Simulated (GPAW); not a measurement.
# AlPt (Pm-3m) in GPAW: a series of runs, part 2 of 2

GPAW 26.7.0. The steps go on from the part before.

## Step 4: Relaxation of cell and atoms, PBEsol, target pressure 30 GPa, at which the enthalpy is minimised

The input, run.py:

```python
from ase import Atoms
from ase.filters import FrechetCellFilter
from ase.io import write
from ase.optimize import BFGS
from ase.units import GPa
from gpaw import GPAW, PW, setup_paths

setup_paths.insert(0, '.')

atoms = Atoms(['Pt', 'Al'],
              cell=[[3.091546, 0.0, 0.0],
                    [0.0, 3.091546, 0.0],
                    [0.0, 0.0, 3.091546]],
              scaled_positions=[[0.5, 0.5, 0.5],
                                [0.0, 0.0, 0.0]],
              pbc=True)

calc = GPAW(mode=PW(600),
            xc='PBEsol',
            kpts={'size': (9, 9, 9), 'gamma': True},
            occupations={'name': 'fermi-dirac', 'width': 0.05},
            nbands=20,
            convergence={'density': 1e-05, 'forces': 0.0001},
            maxiter=150,
            txt='gpaw.txt')
atoms.calc = calc
opt = BFGS(FrechetCellFilter(atoms, scalar_pressure=30 * GPa), trajectory='relax.traj', logfile='-')
done = opt.run(fmax=0.02, steps=60)
calc.write('gs.gpw')
write('result.traj', atoms)
print('Converged:', done)
print('Cell:', atoms.cell.cellpar().round(4))
print('Volume:', round(atoms.get_volume(), 4))
print(atoms.get_scaled_positions().round(5))
```

Potentials or basis: PAW data sets generated in the run's folder for this functional, pw.

On the command line:

```console
> gpaw-setup -f PBEsol Al Pt
> OMP_NUM_THREADS=1 python run.py
```

gpaw.txt:

```text
__  _  _
 | _ |_)|_||  |
 |__||  | ||/\| - 26.7.0

Input parameters:
  mode=PW(ecut=600.0),
  convergence={'density': 1e-05, 'forces': 0.0001},
  kpts=MonkhorstPack(size=(9, 9, 9), gamma=True),
  maxiter=150,
  nbands=20,
  occupations=Occupations(name='fermi-dirac', width=0.05),
  xc=XC(name='PBEsol')

Diagonalizing LCAO Hamiltonian
Converting LCAO to pw mode
   .-------.
  /|       |
 * |       |
 | |  Pt   |
 | .-------.
 |/       /
 Al------*

Atoms  # Å, Bohr magnetons
|   | symbol |        x |        y |        z |    initial magnetic moments |
|---|--------|----------|----------|----------|-----------------------------|
| 0 |     Pt | 1.545773 | 1.545773 | 1.545773 | ( 0.0000,  0.0000,  0.0000) |
| 1 |     Al | 0.000000 | 0.000000 | 0.000000 | ( 0.0000,  0.0000,  0.0000) |

Unit cell  # Å
| periodic |        x |        y |        z |  lengths |    angles |
|----------|----------|----------|----------|----------|-----------|
|      yes | 3.091546 | 0.000000 | 0.000000 | 3.091546 | 90.000000 |
|      yes | 0.000000 | 3.091546 | 0.000000 | 3.091546 | 90.000000 |
|      yes | 0.000000 | 0.000000 | 3.091546 | 3.091546 | 90.000000 |

Number of symmetries: 48
Symmetry operations  # r_c * U_cc + t_c -> r_c
|    | kind |            matrix            |
|----|------|------------------------------|
|  0 |  E   |  1, 0, 0,  0, 1, 0,  0, 0, 1 |
|  1 |  σ   |  1, 0, 0,  0, 1, 0,  0, 0,-1 |
|  2 |  σ   |  1, 0, 0,  0, 0, 1,  0, 1, 0 |
|  3 |  C4  |  1, 0, 0,  0, 0, 1,  0,-1, 0 |
|  4 |  C4  |  1, 0, 0,  0, 0,-1,  0, 1, 0 |
|  5 |  σ   |  1, 0, 0,  0, 0,-1,  0,-1, 0 |
|  6 |  σ   |  1, 0, 0,  0,-1, 0,  0, 0, 1 |
|  7 |  C2  |  1, 0, 0,  0,-1, 0,  0, 0,-1 |
|  8 |  σ   |  0, 1, 0,  1, 0, 0,  0, 0, 1 |
|  9 |  C2  |  0, 1, 0,  1, 0, 0,  0, 0,-1 |
| 10 |  C3  |  0, 1, 0,  0, 0, 1,  1, 0, 0 |
| 11 |  S6  |  0, 1, 0,  0, 0, 1, -1, 0, 0 |
| 12 |  S6  |  0, 1, 0,  0, 0,-1,  1, 0, 0 |
| 13 |  C3  |  0, 1, 0,  0, 0,-1, -1, 0, 0 |
[... 242 lines left out ...]
            Pt

       Al

Atoms  # Å, Bohr magnetons
|   | symbol |         x |         y |         z |    initial magnetic moments |
|---|--------|-----------|-----------|-----------|-----------------------------|
| 0 |     Pt |  1.510344 |  1.510344 |  1.510344 | ( 0.0000,  0.0000,  0.0000) |
| 1 |     Al | -0.000000 | -0.000000 | -0.000000 | ( 0.0000,  0.0000,  0.0000) |

Unit cell  # Å
| periodic |         x |         y |        z |  lengths |    angles |
|----------|-----------|-----------|----------|----------|-----------|
|      yes |  3.020687 | -0.000000 | 0.000000 | 3.020687 | 90.000000 |
|      yes | -0.000000 |  3.020687 | 0.000000 | 3.020687 | 90.000000 |
|      yes |  0.000000 |  0.000000 | 3.020687 | 3.020687 | 90.000000 |

Number of symmetries: 48
Symmetry operations  # r_c * U_cc + t_c -> r_c
|    | kind |            matrix            |
|----|------|------------------------------|
|  0 |  E   |  1, 0, 0,  0, 1, 0,  0, 0, 1 |
|  1 |  σ   |  1, 0, 0,  0, 1, 0,  0, 0,-1 |
|  2 |  σ   |  1, 0, 0,  0, 0, 1,  0, 1, 0 |
|  3 |  C4  |  1, 0, 0,  0, 0, 1,  0,-1, 0 |
|  4 |  C4  |  1, 0, 0,  0, 0,-1,  0, 1, 0 |
|  5 |  σ   |  1, 0, 0,  0, 0,-1,  0,-1, 0 |
|  6 |  σ   |  1, 0, 0,  0,-1, 0,  0, 0, 1 |
|  7 |  C2  |  1, 0, 0,  0,-1, 0,  0, 0,-1 |
[... 233 lines left out ...]
Stress tensor  # eV/Ang^3
|         x |         y |         z |
|-----------|-----------|-----------|
| -0.057981 |  0.000000 |  0.000000 |
|  0.000000 | -0.057981 |  0.000000 |
|  0.000000 |  0.000000 | -0.057981 |

Forces  # eV/Ang
|       x |        y |        z |
|---------|----------|----------|
| 0.00000 |  0.00000 | -0.00000 |  # Pt   0
| 0.00000 | -0.00000 |  0.00000 |  # Al   1

Interpolating wave functions to new cell

           Pt

       Al

Atoms  # Å, Bohr magnetons
|   | symbol |        x |         y |        z |    initial magnetic moments |
|---|--------|----------|-----------|----------|-----------------------------|
| 0 |     Pt | 1.468347 |  1.468347 | 1.468347 | ( 0.0000,  0.0000,  0.0000) |
| 1 |     Al | 0.000000 | -0.000000 | 0.000000 | ( 0.0000,  0.0000,  0.0000) |

Unit cell  # Å
| periodic |         x |         y |        z |  lengths |    angles |
|----------|-----------|-----------|----------|----------|-----------|
|      yes |  2.936695 | -0.000000 | 0.000000 | 2.936695 | 90.000000 |
|      yes | -0.000000 |  2.936695 | 0.000000 | 2.936695 | 90.000000 |
|      yes | -0.000000 |  0.000000 | 2.936695 | 2.936695 | 90.000000 |

Number of symmetries: 48
Symmetry operations  # r_c * U_cc + t_c -> r_c
|    | kind |            matrix            |
|----|------|------------------------------|
|  0 |  E   |  1, 0, 0,  0, 1, 0,  0, 0, 1 |
|  1 |  σ   |  1, 0, 0,  0, 1, 0,  0, 0,-1 |
|  2 |  σ   |  1, 0, 0,  0, 0, 1,  0, 1, 0 |
|  3 |  C4  |  1, 0, 0,  0, 0, 1,  0,-1, 0 |
|  4 |  C4  |  1, 0, 0,  0, 0,-1,  0, 1, 0 |
|  5 |  σ   |  1, 0, 0,  0, 0,-1,  0,-1, 0 |
|  6 |  σ   |  1, 0, 0,  0,-1, 0,  0, 0, 1 |
|  7 |  C2  |  1, 0, 0,  0,-1, 0,  0, 0,-1 |
[... 233 lines left out ...]
Stress tensor  # eV/Ang^3
|         x |         y |         z |
|-----------|-----------|-----------|
| -0.213136 | -0.000000 |  0.000000 |
| -0.000000 | -0.213136 |  0.000000 |
|  0.000000 |  0.000000 | -0.213136 |

Forces  # eV/Ang
|        x |        y |       z |
|----------|----------|---------|
| -0.00000 | -0.00000 | 0.00000 |  # Pt   0
| -0.00000 | -0.00000 | 0.00000 |  # Al   1

Interpolating wave functions to new cell

           Pt

       Al

Atoms  # Å, Bohr magnetons
|   | symbol |         x |         y |        z |    initial magnetic moments |
|---|--------|-----------|-----------|----------|-----------------------------|
| 0 |     Pt |  1.474798 |  1.474798 | 1.474798 | ( 0.0000,  0.0000,  0.0000) |
| 1 |     Al | -0.000000 | -0.000000 | 0.000000 | ( 0.0000,  0.0000,  0.0000) |

Unit cell  # Å
| periodic |         x |         y |        z |  lengths |    angles |
|----------|-----------|-----------|----------|----------|-----------|
|      yes |  2.949595 | -0.000000 | 0.000000 | 2.949595 | 90.000000 |
|      yes | -0.000000 |  2.949595 | 0.000000 | 2.949595 | 90.000000 |
|      yes | -0.000000 |  0.000000 | 2.949595 | 2.949595 | 90.000000 |

Number of symmetries: 48
Symmetry operations  # r_c * U_cc + t_c -> r_c
|    | kind |            matrix            |
|----|------|------------------------------|
|  0 |  E   |  1, 0, 0,  0, 1, 0,  0, 0, 1 |
|  1 |  σ   |  1, 0, 0,  0, 1, 0,  0, 0,-1 |
|  2 |  σ   |  1, 0, 0,  0, 0, 1,  0, 1, 0 |
|  3 |  C4  |  1, 0, 0,  0, 0, 1,  0,-1, 0 |
|  4 |  C4  |  1, 0, 0,  0, 0,-1,  0, 1, 0 |
|  5 |  σ   |  1, 0, 0,  0, 0,-1,  0,-1, 0 |
|  6 |  σ   |  1, 0, 0,  0,-1, 0,  0, 0, 1 |
|  7 |  C2  |  1, 0, 0,  0,-1, 0,  0, 0,-1 |
[... 246 lines left out ...]
           Pt

       Al

Atoms  # Å, Bohr magnetons
|   | symbol |         x |         y |        z |    initial magnetic moments |
|---|--------|-----------|-----------|----------|-----------------------------|
| 0 |     Pt |  1.474331 |  1.474331 | 1.474331 | ( 0.0000,  0.0000,  0.0000) |
| 1 |     Al | -0.000000 | -0.000000 | 0.000000 | ( 0.0000,  0.0000,  0.0000) |

Unit cell  # Å
| periodic |         x |        y |        z |  lengths |    angles |
|----------|-----------|----------|----------|----------|-----------|
|      yes |  2.948661 | 0.000000 | 0.000000 | 2.948661 | 90.000000 |
|      yes | -0.000000 | 2.948661 | 0.000000 | 2.948661 | 90.000000 |
|      yes |  0.000000 | 0.000000 | 2.948661 | 2.948661 | 90.000000 |

Number of symmetries: 48
Symmetry operations  # r_c * U_cc + t_c -> r_c
|    | kind |            matrix            |
|----|------|------------------------------|
|  0 |  E   |  1, 0, 0,  0, 1, 0,  0, 0, 1 |
|  1 |  σ   |  1, 0, 0,  0, 1, 0,  0, 0,-1 |
|  2 |  σ   |  1, 0, 0,  0, 0, 1,  0, 1, 0 |
|  3 |  C4  |  1, 0, 0,  0, 0, 1,  0,-1, 0 |
|  4 |  C4  |  1, 0, 0,  0, 0,-1,  0, 1, 0 |
|  5 |  σ   |  1, 0, 0,  0, 0,-1,  0,-1, 0 |
|  6 |  σ   |  1, 0, 0,  0,-1, 0,  0, 0, 1 |
|  7 |  C2  |  1, 0, 0,  0,-1, 0,  0, 0,-1 |
|  8 |  σ   |  0, 1, 0,  1, 0, 0,  0, 0, 1 |
|  9 |  C2  |  0, 1, 0,  1, 0, 0,  0, 0,-1 |
| 10 |  C3  |  0, 1, 0,  0, 0, 1,  1, 0, 0 |
| 11 |  S6  |  0, 1, 0,  0, 0, 1, -1, 0, 0 |
| 12 |  S6  |  0, 1, 0,  0, 0,-1,  1, 0, 0 |
| 13 |  C3  |  0, 1, 0,  0, 0,-1, -1, 0, 0 |
[... 224 lines left out ...]
Stress tensor  # eV/Ang^3
|         x |         y |         z |
|-----------|-----------|-----------|
| -0.187216 | -0.000000 |  0.000000 |
| -0.000000 | -0.187216 |  0.000000 |
|  0.000000 |  0.000000 | -0.187216 |

Forces  # eV/Ang
|       x |       y |       z |
|---------|---------|---------|
| 0.00000 | 0.00000 | 0.00000 |  # Pt   0
| 0.00000 | 0.00000 | 0.00000 |  # Al   1

# Writing to gs.gpw (mode='')
```

Wall time 39 s (1 thread of Intel Xeon 6975P-C (Granite Rapids), shared host); peak memory 0.19 GiB.

What came out:

```
Free energy                                            : -12.9565 eV
Relaxed volume                                         : 12.82 Å³/atom
Relaxed cell                                           : a = 2.949 Å, b = 2.949 Å, c = 2.949 Å, α = 90.00°, β = 90.00°, γ = 90.00°
Space group after relaxing (to 0.05 Å)                 : Pm-3m (No. 221)
Energy change on relaxing (the enthalpy is what falls) : +124.0 meV/atom
Ionic steps                                            : 5
Pressure after relaxing                                : 30.0 GPa
Band gap on the k mesh                                 : none (metal or under the smearing width)
```

The path:
```csv
step,energy change (eV),largest force (eV/Å),pressure (GPa),volume (Å³)
1,0.0000,0.0000,-5.20,29.55
2,0.0196,0.0000,9.29,27.56
3,0.3102,0.0000,34.15,25.33
4,0.2434,0.0000,29.68,25.66
5,0.2480,0.0000,30.00,25.64
```

Final structure:
```
Pt Al
1.0
     2.94866    0.00000    0.00000
     0.00000    2.94866    0.00000
     0.00000    0.00000    2.94866
Pt Al
1 1
Direct
  0.50000 0.50000 0.50000
  0.00000 0.00000 0.00000
```

Caveat: the real-space grid changes only in steps as the cell moves.

## Step 5: The reference run

An earlier run on the cell as given: functional PBEsol; potentials or basis PAW data sets generated in the run's folder for this functional; cutoff 600 eV; basis pw; k mesh 9 × 9 × 9; occupations fermi-dirac, width 0.05 eV; no spin polarisation.

- Pressure: -5.2 GPa
- Band gap on the k mesh: none (metal or under the smearing width)

## Step 6: Summary

```csv
task,cell,optimizer,fmax,max steps,target pressure,convergence,gap on the mesh (eV),pressure (GPa)
relaxation of cell and atoms,relaxed to 10 GPa,BFGS,0.02 eV/Å,60,10 GPa,density=1e-05 forces=0.0001,none,9.9
relaxation of cell and atoms,relaxed to 20 GPa,BFGS,0.02 eV/Å,60,20 GPa,density=1e-05 forces=0.0001,none,19.8
relaxation of cell and atoms,relaxed to 30 GPa,BFGS,0.02 eV/Å,60,30 GPa,density=1e-05 forces=0.0001,none,30.0
single point,as given,-,-,-,-,-,none,-5.2
```

Alike in all rows: level PBEsol; potentials or basis PAW data sets generated in the run's folder for this functional, pw; no spin polarisation; k mesh 9 × 9 × 9; cutoff (eV) 600; smearing fermi-dirac 0.05 eV.

Caveats: the real-space grid changes only in steps as the cell moves (some runs).

Total energies depend on the potentials used, so only differences within one code and one set of settings carry meaning.
